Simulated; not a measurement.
# AlCr3B4: one candidate structure, part 3 of 3

Where does AlCr3B4 go from the start given, structure reported for this formula (Pmmm, No. 47)?

DFT PBE, scalar-relativistic, plane waves, PAW. The steps go on from the part before.

### 4 Full relaxation

File input.yaml:

```yaml
crystal:
  lattice:
    - [2.9339219923, 0.0, 0.0]
    - [0.0, 2.9346587408, 0.0]
    - [0.0, 0.0, 8.0944571995]
  atoms:
    - { symbol: Al, position: [0.5, 0.5, 0.5] }
    - { symbol: Cr, position: [0.0, 0.5, 0.0] }
    - { symbol: Cr, position: [0.0, 0.0, 0.2972632691] }
    - { symbol: Cr, position: [0.0, 0.0, 0.7027367309] }
    - { symbol: B, position: [0.5, 0.0, 0.107587201] }
    - { symbol: B, position: [0.5, 0.0, 0.892412799] }
    - { symbol: B, position: [0.5, 0.5, 0.2222867758] }
    - { symbol: B, position: [0.5, 0.5, 0.7777132242] }
basis:
  ecutwfc: 420
kpoints:
  mp_grid: { grid: [12, 12, 6] }
hamiltonian:
  xc: pbe
scf:
  occupations: { method: gaussian, width: 0.1 }
output:
  forces: true
  stress: true
  eigenvalues: true
relax:
  adjacent_minimum: "off"
  f_tol: 0.01
  max_steps: 80
  cell: { stress_tol: 0.05 }
```

Started as:

```bash
> dft run input.yaml --threads 1 --pin off --max-ram 2560MiB --backend cpu --events-out ev --progress --plain --runs-dir out
```

What it wrote:

```text
Warning: RAYON_NUM_THREADS=1 ignored (pool sized by the plan → 1); use --threads N
Engine: dft, aarch64-unknown-linux-gnu
Pseudopotentials: kind: paw
Pseudopotential: Al, paw, valence charge 3, recommended cutoff 420 eV (normal), Al.paw
Pseudopotential: Cr, paw, valence charge 14, recommended cutoff 420 eV (normal), Cr.paw
Pseudopotential: B, paw, valence charge 3, recommended cutoff 420 eV (normal), B.paw
Functional definition: PBE
  parameter kappa = 0.804
  parameter beta = 0.06672455060314922
  exchange = pbe_x(kappa = kappa, mu = beta*pi^2/3)
  correlation = pbe_c(beta = beta)
Crystal: 8 atoms, lattice volume = 69.694 Å³
Basis set: ecut = 420 eV, 1351 PW (Γ), exchange–correlation on 40×40×120 points (8 copies of the dense FFT grid, shifted against one another)
Bands: 37, of which v1, the nominal top of the filled ones, is band 29 counted from 1 (28 counted from 0)
Symmetry: 8 space group operations
Space group: Pmmm (ITA 47), of the structure as read, at distance tolerance 4.1e-5 Å
k-points: 196 of 864
Non-local potential: Al, projectors of the file, l = 0: 2, l = 1: 2, l = 2: 1
Non-local potential: Cr, projectors of the file, l = 0: 3, l = 1: 2, l = 2: 3, l = 3: 1
Non-local potential: B, projectors of the file, l = 0: 2, l = 1: 2, l = 2: 1
PAW form: soft (Blöchl's): semilocal exchange-correlation on the pseudo side does not see the compensation charge
PAW one-centre angular grid: Al, 110 points (default); XC on 64 Gauss nodes
PAW one-centre angular grid: Cr, 590 points (default); XC on 64 Gauss nodes
PAW one-centre angular grid: B, 110 points (default); XC on 64 Gauss nodes
Initial density: superposition of atomic densities (neutral atoms: chi_scale 0, normalization atom), corrected by the library's trained network
Initial wavefunctions: pseudopotential atomic-orbital guess
Functional: x = pbe(κ = 0.804, μ = 0.2195149727645171), c = pbe(β = 0.06672455060314922)
SCF iter   1: F=—  HF=-11297.991277 eV  |F-HF|=—  |Δ(HF+E_count)|=         —  Δρ=6.55e-3  dr2=1.94e-2  ethr=1.77e-3  ⟨swp⟩=6.1  Hψ=29106  notcnv=0
preconditioner: auto → Kerker (q_TF=auto, 2.638 Å⁻¹)  [metal: Δε(μ)=0.002 eV  Ē_g=6.609 eV  σ=0.100 eV  W_gap=0.01  n_scr=18 (ndim 8)  ℏωp=25.6 eV  f_vac=0.000  D(μ)=4.15/eV (n_scr^D=48)]
SCF iter   2: F=—  HF=-11297.990803 eV  |F-HF|=—  |Δ(HF+E_count)|=   4.74e-4  Δρ=3.59e-3  dr2=8.62e-3  ethr=3.40e-5  ⟨swp⟩=1.4  Hψ=9014  notcnv=0
SCF iter   3: F=—  HF=-11297.990660 eV  |F-HF|=—  |Δ(HF+E_count)|=   1.44e-4  Δρ=5.05e-4  dr2=4.25e-4  ethr=1.51e-5  ⟨swp⟩=1.4  Hψ=6971  notcnv=0
SCF iter   4: F=—  HF=-11297.990633 eV  |F-HF|=—  |Δ(HF+E_count)|=   2.67e-5  Δρ=1.68e-4  dr2=9.95e-5  ethr=7.46e-7  ⟨swp⟩=2.4  Hψ=9666  notcnv=0
SCF iter   5: F=—  HF=-11297.990826 eV  |F-HF|=—  |Δ(HF+E_count)|=   1.93e-4  Δρ=6.76e-5  dr2=8.44e-6  ethr=1.75e-7  ⟨swp⟩=2.0  Hψ=8168  notcnv=0
SCF iter   6: F=—  HF=-11297.990825 eV  |F-HF|=—  |Δ(HF+E_count)|=   8.58e-7  Δρ=3.07e-5  dr2=1.02e-6  ethr=1.48e-8  ⟨swp⟩=2.0  Hψ=8711  notcnv=0
SCF iter   7: F=—  HF=-11297.990825 eV  |F-HF|=—  |Δ(HF+E_count)|=   5.61e-8  Δρ=1.00e-5  dr2=1.36e-7  ethr=1.80e-9  ⟨swp⟩=2.0  Hψ=8840  notcnv=0
SCF iter   8: F=-11297.990825 eV  HF=-11297.990825 eV  |F-HF|=9.28e-11  |Δ(HF+E_count)|=   9.47e-9  Δρ=1.53e-6  dr2=1.13e-9  ethr=1.75e-10  ⟨swp⟩=7.0  Hψ=23983  notcnv=0
SCF 1 converged in 8 iterations: F = -11297.990825 eV  dr2 = 1.13e-9
relax step   1: F+E_penalty+E_count = -11297.99082526 eV  Δ(F+E_penalty+E_count) = +0.000e0 eV  max|allowed force component| = 5.745e-2 eV/Å  Δτ_max = 0.0000 Å  P = +0.100 GPa  Ω = 69.694 Å³  (8 SCF iters, dr2 threshold 1.00e-7 eV, accepted)
Crystal: 8 atoms, lattice volume = 69.723 Å³
Initial density: handed on by an earlier stage of this run
Initial wavefunctions: those handed on with the density
iter 1 solved again at ethr=9.95e-7 eV; its pass at ethr=3.10e-3 eV (dr2=5.67e-4 eV) is discarded
SCF iter   1: F=—  HF=-11297.991081 eV  |F-HF|=—  |Δ(HF+E_count)|=         —  Δρ=5.95e-4  dr2=5.74e-4  ethr=9.95e-7  ⟨swp⟩=1.9  Hψ=26462  notcnv=0
preconditioner: auto → Kerker (q_TF=auto, 2.638 Å⁻¹)  [metal: Δε(μ)=0.002 eV  Ē_g=6.600 eV  σ=0.100 eV  W_gap=0.01  n_scr=18 (ndim 8)  ℏωp=25.5 eV  f_vac=0.000  D(μ)=4.21/eV (n_scr^D=48)]
SCF iter   2: F=—  HF=-11297.991065 eV  |F-HF|=—  |Δ(HF+E_count)|=   1.64e-5  Δρ=2.78e-4  dr2=1.78e-4  ethr=9.95e-7  ⟨swp⟩=1.0  Hψ=7252  notcnv=0
SCF iter   3: F=—  HF=-11297.991249 eV  |F-HF|=—  |Δ(HF+E_count)|=   1.84e-4  Δρ=6.51e-5  dr2=1.90e-5  ethr=3.13e-7  ⟨swp⟩=1.0  Hψ=7252  notcnv=0
SCF iter   4: F=—  HF=-11297.991248 eV  |F-HF|=—  |Δ(HF+E_count)|=   1.71e-6  Δρ=2.65e-5  dr2=9.80e-7  ethr=3.33e-8  ⟨swp⟩=1.7  Hψ=7570  notcnv=0
iter 5 did not close the SCF: its close was put off for the readings that it lacked (scf_convergence_deferred on its scf_iter line)
SCF iter   5: F=-11297.991247 eV  HF=-11297.991247 eV  |F-HF|=5.64e-8  |Δ(HF+E_count)|=   1.54e-7  Δρ=8.16e-6  dr2=6.48e-8  ethr=1.72e-9  ⟨swp⟩=2.0  Hψ=9389  notcnv=0
SCF iter   6: F=-11297.991247 eV  HF=-11297.991247 eV  |F-HF|=1.74e-8  |Δ(HF+E_count)|=   1.10e-8  Δρ=3.40e-6  dr2=1.88e-8  ethr=1.14e-10  ⟨swp⟩=2.0  Hψ=19543  notcnv=0
SCF 2 converged in 6 iterations: F = -11297.991247 eV  dr2 = 1.88e-8
relax step   2: F+E_penalty+E_count = -11297.99124734 eV  Δ(F+E_penalty+E_count) = -4.221e-4 eV  max|allowed force component| = 2.705e-2 eV/Å  Δτ_max = 0.0017 Å  P = +0.024 GPa  Ω = 69.723 Å³  energy of the carried Pulay correction = -3.734e-5 eV  (6 SCF iters, dr2 threshold 3.78e-7 eV, accepted)
Crystal: 8 atoms, lattice volume = 69.725 Å³
iter 1 solved again at ethr=5.84e-8 eV; its pass at ethr=3.10e-3 eV (dr2=3.33e-5 eV) is discarded
SCF iter   1: F=—  HF=-11297.991126 eV  |F-HF|=—  |Δ(HF+E_count)|=         —  Δρ=2.10e-4  dr2=3.41e-5  ethr=5.84e-8  ⟨swp⟩=2.0  Hψ=28466  notcnv=0
preconditioner: auto → Kerker (q_TF=auto, 2.638 Å⁻¹)  [metal: Δε(μ)=0.005 eV  Ē_g=6.600 eV  σ=0.100 eV  W_gap=0.03  n_scr=18 (ndim 8)  ℏωp=25.5 eV  f_vac=0.000  D(μ)=4.17/eV (n_scr^D=48)]
SCF iter   2: F=—  HF=-11297.991328 eV  |F-HF|=—  |Δ(HF+E_count)|=   2.02e-4  Δρ=1.13e-4  dr2=1.17e-5  ethr=5.84e-8  ⟨swp⟩=1.0  Hψ=7252  notcnv=0
SCF iter   3: F=—  HF=-11297.991325 eV  |F-HF|=—  |Δ(HF+E_count)|=   3.04e-6  Δρ=2.25e-5  dr2=7.20e-7  ethr=2.05e-8  ⟨swp⟩=2.2  Hψ=9224  notcnv=0
iter 4 did not close the SCF: its close was put off for the readings that it lacked (scf_convergence_deferred on its scf_iter line)
SCF iter   4: F=-11297.991325 eV  HF=-11297.991325 eV  |F-HF|=4.32e-8  |Δ(HF+E_count)|=   1.21e-7  Δρ=7.99e-6  dr2=5.32e-8  ethr=1.26e-9  ⟨swp⟩=2.1  Hψ=9553  notcnv=0
iter 5 did not close the SCF: its close was put off for the readings that it lacked (scf_convergence_deferred on its scf_iter line)
SCF iter   5: F=-11297.991325 eV  HF=-11297.991325 eV  |F-HF|=3.31e-9  |Δ(HF+E_count)|=   5.25e-9  Δρ=2.25e-6  dr2=3.67e-9  ethr=9.34e-11  ⟨swp⟩=2.1  Hψ=9067  notcnv=0
SCF iter   6: F=-11297.991325 eV  HF=-11297.991325 eV  |F-HF|=4.26e-10  |Δ(HF+E_count)|=  7.75e-10  Δρ=5.70e-7  dr2=5.18e-10  ethr=6.44e-12  ⟨swp⟩=1.5  Hψ=19341  notcnv=0
SCF 3 converged in 6 iterations: F = -11297.991325 eV  dr2 = 5.18e-10
relax step   3: F+E_penalty+E_count = -11297.99132460 eV  Δ(F+E_penalty+E_count) = -7.726e-5 eV  max|allowed force component| = 3.431e-3 eV/Å  Δτ_max = 0.0015 Å  P = +0.007 GPa  Ω = 69.725 Å³  energy of the carried Pulay correction = -3.924e-5 eV  (6 SCF iters, dr2 threshold 6.88e-8 eV, accepted)
Initial wavefunctions: pseudopotential atomic-orbital guess (no wavefunctions were taken with the density)
iter 1 solved again at ethr=4.37e-7 eV; its pass at ethr=3.10e-3 eV (dr2=2.49e-4 eV) is discarded
SCF iter   1: F=—  HF=-11297.991168 eV  |F-HF|=—  |Δ(HF+E_count)|=         —  Δρ=1.48e-5  dr2=1.15e-8  ethr=4.37e-7  ⟨swp⟩=3.1  Hψ=44316  notcnv=0
eigensolver tolerance schedule: the retry pair's looser diagonalisation over-reported the residual by 21691.24 of it (diagonalisation noise at an unbounded share of the residual, at the tolerance the schedule requests for it); recorded, not acted on — ethr = c·dr2/N_el stays at c = 1.0e-1
preconditioner: auto → Kerker (q_TF=auto, 2.638 Å⁻¹)  [metal: Δε(μ)=0.005 eV  Ē_g=6.600 eV  σ=0.100 eV  W_gap=0.03  n_scr=18 (ndim 8)  ℏωp=25.5 eV  f_vac=0.000  D(μ)=4.18/eV (n_scr^D=48)]
SCF iter   2: F=—  HF=-11297.991370 eV  |F-HF|=—  |Δ(HF+E_count)|=   2.02e-4  Δρ=7.64e-6  dr2=3.08e-9  ethr=2.01e-11  ⟨swp⟩=2.9  Hψ=15443  notcnv=0
SCF iter   3: F=—  HF=-11297.991370 eV  |F-HF|=—  |Δ(HF+E_count)|=   4.21e-8  Δρ=3.44e-6  dr2=6.60e-10  ethr=5.41e-12  ⟨swp⟩=1.4  Hψ=7396  notcnv=0
iter 4 did not close the SCF: its close was put off for the readings that it lacked (scf_convergence_deferred on its scf_iter line)
SCF iter   4: F=-11297.991370 eV  HF=-11297.991370 eV  |F-HF|=3.46e-11  |Δ(HF+E_count)|=   1.07e-8  Δρ=2.59e-7  dr2=5.33e-11  ethr=1.16e-12  ⟨swp⟩=2.2  Hψ=9425  notcnv=0
iter 5 did not close the SCF: its close was put off for the readings that it lacked (scf_convergence_deferred on its scf_iter line)
SCF iter   5: F=-11297.991370 eV  HF=-11297.991370 eV  |F-HF|=3.64e-12  |Δ(HF+E_count)|=  3.64e-12  Δρ=9.37e-8  dr2=1.05e-11  ethr=1.00e-12  ⟨swp⟩=1.0  Hψ=7252  notcnv=0
iter 6 did not close the SCF: its close was put off for the readings that it lacked (scf_convergence_deferred on its scf_iter line)
SCF iter   6: F=-11297.991370 eV  HF=-11297.991370 eV  |F-HF|=1.82e-12  |Δ(HF+E_count)|=  1.82e-12  Δρ=3.32e-8  dr2=1.01e-12  ethr=1.00e-12  ⟨swp⟩=1.0  Hψ=7252  notcnv=0
iter 7 did not close the SCF: its close was put off for the readings that it lacked (scf_convergence_deferred on its scf_iter line)
SCF iter   7: F=-11297.991370 eV  HF=-11297.991370 eV  |F-HF|=1.82e-12  |Δ(HF+E_count)|=  1.82e-12  Δρ=1.75e-8  dr2=3.06e-13  ethr=1.00e-12  ⟨swp⟩=1.0  Hψ=7252  notcnv=0
SCF iter   8: F=-11297.991370 eV  HF=-11297.991370 eV  |F-HF|=0.00e0  |Δ(HF+E_count)|=    0.00e0  Δρ=9.15e-9  dr2=8.95e-14  ethr=1.00e-12  ⟨swp⟩=1.1  Hψ=15540  notcnv=0
SCF 4 converged in 8 iterations: F = -11297.991370 eV  dr2 = 8.95e-14
relax step   4: F+E_penalty+E_count = -11297.99137038 eV  Δ(F+E_penalty+E_count) = -4.578e-5 eV  max|allowed force component| = 3.414e-3 eV/Å  Δτ_max = 0.0000 Å  P = +0.008 GPa  Ω = 69.725 Å³  stress off target by 3.10e-2 GPa  SCF on the basis re-selected at this cell (its energy is not comparable with the rows above)  (8 SCF iters)
basis re-selected at this cell: Δ(F+E_penalty+E_count) = -4.578e-5 eV, ΔP = +0.001 GPa vs the last step (what re-selecting the basis moved, of the pressure what is left beyond the Pulay correction that the steps carried, after the strain that the cell walked since its last selection, with what the two solves' SCF thresholds leave and, on support functions, any second-order correction that the steps lacked; it is no measure of the basis error at this ecutwfc). This SCF's stress stands 3.10e-2 GPa from its target on what of the cell is left free (relax.cell.stress_tol is 5.00e-2 GPa) and its largest allowed force component is 3.41e-3 eV/Å (relax.f_tol is 1.00e-2 eV/Å): within both
SCF converged after 8 iterations
Free energy (F): -11297.991370 eV
Harris-Foulkes:  -11297.991370 eV  (|F-HF|=0.00e0)
Internal energy: -11297.970490 eV  (E = F + TS)
E sigma→0 (E₀):  -11297.980930 eV
Entropy (-TS):   -0.020880 eV (-2.610 meV/atom)
Fermi energy:    16.191122 eV
--- Per-component energies (eV) ---
  E_band       = -446.510098
  E_kinetic    = 1266.113516
  E_local      = -5110.505276  (includes V_loc(G=0)·N_el)
  E_nonlocal   = 291.410542
  E_hartree    = 2284.651405
  E_xc         = -595.351637
  E_vxc        = -726.945976  (∫ρ·V_xc dr)
  E_paw        = -4368.861418  (= ΣΔE_a)
  E_vpaw       = -735.886729  (= ΣTr[D̂ρ^β])
  E_aug_tail   = 0.001034  (compensation charges beyond the density's cutoff)
  E_ewald      = -5065.428657
  E_smearing   = -0.020880  (= −TS)
  E_closure    = -0.000000  (closes the sum)
  Σ components = -11297.991370   (vs F -11297.991370, Δ=0.00e0)
--- Forces (eV/Å), atoms counted from 1 ---
  atom   1  Al     0.00000000     0.00000000     0.00000000
  atom   2  Cr    -0.00000000     0.00000000     0.00000000
  atom   3  Cr     0.00000000     0.00000000    -0.00000549
  atom   4  Cr    -0.00000000    -0.00000000     0.00000549
  atom   5  B      0.00000000     0.00000000    -0.00047877
  atom   6  B     -0.00000000    -0.00000000     0.00047877
  atom   7  B      0.00000000    -0.00000000     0.00341421
  atom   8  B      0.00000000     0.00000000    -0.00341421
  max |Σ_I F_I| component: 4.34e-19 eV/Å
--- Stress (GPa, compression-positive) ---
       -0.003376       0.000000      -0.000000
        0.000000      -0.004008       0.000000
       -0.000000       0.000000       0.030977
  P = ⅓ Tr σ = 0.0079 GPa (0.079 kbar)
--- Band table (eV; the first three rows and the last of 196) ---
  k-point 0: bands = ["-56.1295", "-55.3961", "-55.3952", "-27.5306", "-27.5045", "-27.4215", "-26.7685", "-26.7628", "-26.7618", "-26.7590", "-26.7589", "-26.7332", "1.8930", "3.9457", "5.7383", "9.4933", "10.1089", "12.3397", "12.4210", "12.6084", "12.7654", "13.1427", "13.1861", "13.2506", "13.5764", "15.6966", "16.3802", "16.4344", "16.4567", "16.5338", "16.6682", "16.8405", "17.3827", "17.6369", "17.6748", "19.7196", "20.6685"]
  k-point 1: bands = ["-56.1295", "-55.3962", "-55.3951", "-27.5306", "-27.5046", "-27.4215", "-26.7662", "-26.7629", "-26.7617", "-26.7596", "-26.7583", "-26.7355", "1.9093", "3.8481", "5.9397", "8.9134", "10.6814", "12.3374", "12.4230", "12.6035", "12.7714", "13.0885", "13.1911", "13.1972", "13.5448", "15.6971", "16.2925", "16.4209", "16.4697", "16.5307", "16.7497", "16.8800", "17.5329", "17.6184", "17.6668", "19.5927", "20.3396"]
  k-point 2: bands = ["-56.1295", "-55.3964", "-55.3949", "-27.5306", "-27.5048", "-27.4215", "-26.7631", "-26.7615", "-26.7601", "-26.7598", "-26.7578", "-26.7417", "1.9438", "3.6798", "6.4052", "8.1655", "11.4208", "12.3331", "12.4266", "12.5940", "12.7103", "12.8082", "13.2191", "13.2422", "13.4625", "15.6980", "16.1553", "16.4056", "16.4841", "16.5254", "16.9203", "16.9791", "17.4859", "17.7358", "17.8275", "19.3255", "19.8228"]
  k-point 195: bands = ["-56.1052", "-55.3721", "-55.3710", "-27.6566", "-27.5442", "-27.4672", "-26.8936", "-26.8917", "-26.8770", "-26.8704", "-26.7364", "-26.7117", "5.6981", "6.8841", "6.9591", "8.1836", "10.2182", "10.7761", "11.0449", "11.0544", "11.1508", "11.3293", "12.2724", "13.0644", "13.1339", "15.6511", "15.7682", "15.8608", "16.7467", "17.1636", "17.3760", "17.3854", "17.5785", "18.1089", "19.0675", "19.6102", "19.7443"]
--- Relaxed structure (3 steps of the walk, 3 accepted, 1 SCFs on fresh bases) ---
  F+E_penalty+E_count = -11297.99137038 eV   max|allowed force component| = 3.414e-3 eV/Å   (the final SCF, on the basis selected at the relaxed cell)
  cell:  # Å, volume = 69.7250 Å³
    - [2.93673975643713, 3.7759286165094117e-34, -2.746129902915936e-34]
    - [3.776876804549728e-34, 2.936579792249383, -8.333761485836542e-20]
    - [-7.576353775512116e-34, -2.298641225983103e-19, 8.085017638160007]
  atoms:
    - { symbol: Al, position: [0.5, 0.5000000000000001, 0.5] }
    - { symbol: Cr, position: [3.981637059946732e-55, 0.5000000000000001, 6.697188864946228e-21] }
    - { symbol: Cr, position: [1.0691058840368783e-50, -2.4524606306061084e-20, 0.29710309522386374] }
    - { symbol: Cr, position: [4.276423536147513e-50, 2.4524606306061093e-20, 0.7028969047761364] }
    - { symbol: B, position: [0.5, 3.0281814088481905e-20, 0.10778497606225618] }
    - { symbol: B, position: [0.5, -3.02818140884819e-20, 0.892215023937744] }
    - { symbol: B, position: [0.5, 0.5000000000000001, 0.22268428940168977] }
    - { symbol: B, position: [0.5, 0.5000000000000001, 0.7773157105983103] }
```

It took 2 min on 1 thread of Arm Neoverse V1, shared host; peak memory 0.63 GiB.

Relaxation path:

```csv
step,energy from step 1 (eV/cell),largest force component (eV/Å),pressure (GPa),volume (Å³)
1,0.0000,0.0574,0.10,69.69
2,-0.0004,0.0271,0.02,69.72
3,-0.0005,0.0034,0.01,69.72
4,-0.0005,0.0034,0.01,69.72
```

Step 1 is the start. Step 4 repeats the geometry before it on a plane-wave basis chosen anew for that cell, so its energy need not be comparable with the rows above.

|  | before | after | change |
| --- | --- | --- | --- |
| a (Å) | 2.934 | 2.937 | +0.1 % |
| b (Å) | 2.935 | 2.937 | +0.1 % |
| c (Å) | 8.094 | 8.085 | -0.1 % |
| volume (Å³/atom) | 8.71 | 8.72 | 0.0 % |
| shortest distance (Å) | 1.736 | 1.737 | +0.1 % |
| space group (0.01 Å) | Pmmm | Pmmm | same |

Forces and stress were held to the start's 8 operations: a distortion of lower symmetry was not tested.

### 5 Changed: occupations.width 0.025, scf.algorithm direct_min, n_extra_bands 16

File input.yaml:

```yaml
crystal:
  lattice:
    - [2.9367397564, 0.0, 0.0]
    - [0.0, 2.9365797922, 0.0]
    - [0.0, 0.0, 8.0850176382]
  atoms:
    - { symbol: Al, position: [0.5, 0.5, 0.5] }
    - { symbol: Cr, position: [0.0, 0.5, 0.0] }
    - { symbol: Cr, position: [0.0, 0.0, 0.2971030952] }
    - { symbol: Cr, position: [0.0, 0.0, 0.7028969048] }
    - { symbol: B, position: [0.5, 0.0, 0.1077849761] }
    - { symbol: B, position: [0.5, 0.0, 0.8922150239] }
    - { symbol: B, position: [0.5, 0.5, 0.2226842894] }
    - { symbol: B, position: [0.5, 0.5, 0.7773157106] }
basis:
  ecutwfc: 420
kpoints:
  mp_grid: { grid: [12, 12, 6] }
hamiltonian:
  xc: pbe
scf:
  occupations: { method: gaussian, width: 0.025 }
  algorithm: direct_min
  n_extra_bands: 16
output:
  forces: true
  eigenvalues: true
  stress: true
```

Started as:

```bash
> dft run input.yaml --threads 1 --pin off --max-ram 2560MiB --backend cpu --events-out ev --progress --plain --runs-dir out
```

What it wrote, shortened:

```text
Warning: RAYON_NUM_THREADS=1 ignored (pool sized by the plan → 1); use --threads N
scf.n_extra_bands = 16 over 29 filled bands (N_el = 57.0): the run solves 45 bands
[...]
Pseudopotentials: kind: paw
Pseudopotential: Al, paw, valence charge 3, recommended cutoff 420 eV (normal), Al.paw
Pseudopotential: Cr, paw, valence charge 14, recommended cutoff 420 eV (normal), Cr.paw
Pseudopotential: B, paw, valence charge 3, recommended cutoff 420 eV (normal), B.paw
[...]
  atom   5  B     -0.00000000     0.00000000     0.00907636
  atom   6  B      0.00000000    -0.00000000    -0.00907636
  atom   7  B     -0.00000000    -0.00000000     0.00871638
  atom   8  B      0.00000000     0.00000000    -0.00871638
[...]
--- Stress (GPa, compression-positive) ---
       -0.060379      -0.000000      -0.000000
       -0.000000       0.006552      -0.000000
       -0.000000      -0.000000      -0.014347
  P = ⅓ Tr σ = -0.0227 GPa (-0.227 kbar)
--- Band table (eV; the first three rows and the last of 196) ---
[...]
```

Run time: 2.1 min. Hardware: 1 thread of Arm Neoverse V1, shared host; peak memory 1.6 GiB.

| run | ending | energy change | pressure (GPa) | gap (eV) | force (eV/Å) | cycles | time |
| --- | --- | --- | --- | --- | --- | --- | --- |
| step 4 | converged | 0 | 0.0 | 0.00 | 0.00 | - | 2 min |
| variant | converged | 0.0 meV/atom (σ→0) | 0.0 | 0.00 | 0.01 | 5 | 2.1 min |

Changing the smearing, solver and band count hardly moves the energy: 0.0 meV/atom.

### 6 Results

What follows sums up all 3 parts. Changes of volume or cell count from the first structure of part 1.

Formation energies count from the elements, computed with the same settings in runs not shown here.

```
                          quantity                                                                      value
                              cell  a = 2.937 Å, b = 2.937 Å, c = 8.085 Å, α = 90.00°, β = 90.00°, γ = 90.00°
                       space group                                                              Pmmm (No. 47)
                            volume                                                               8.72 Å³/atom
                   gap on the mesh                                                               none (metal)
formation energy from the elements                                                             -0.446 eV/atom
```

**Reading.** The space group stayed Pmmm, and from the first guess the volume went from 8.86 to 8.72 Å³/atom. With -0.45 eV/atom it lies under the elements, which doesn't yet make it stable against other compounds of them. Some metallic runs here have no spin polarisation while others do, so their energies compare only roughly.
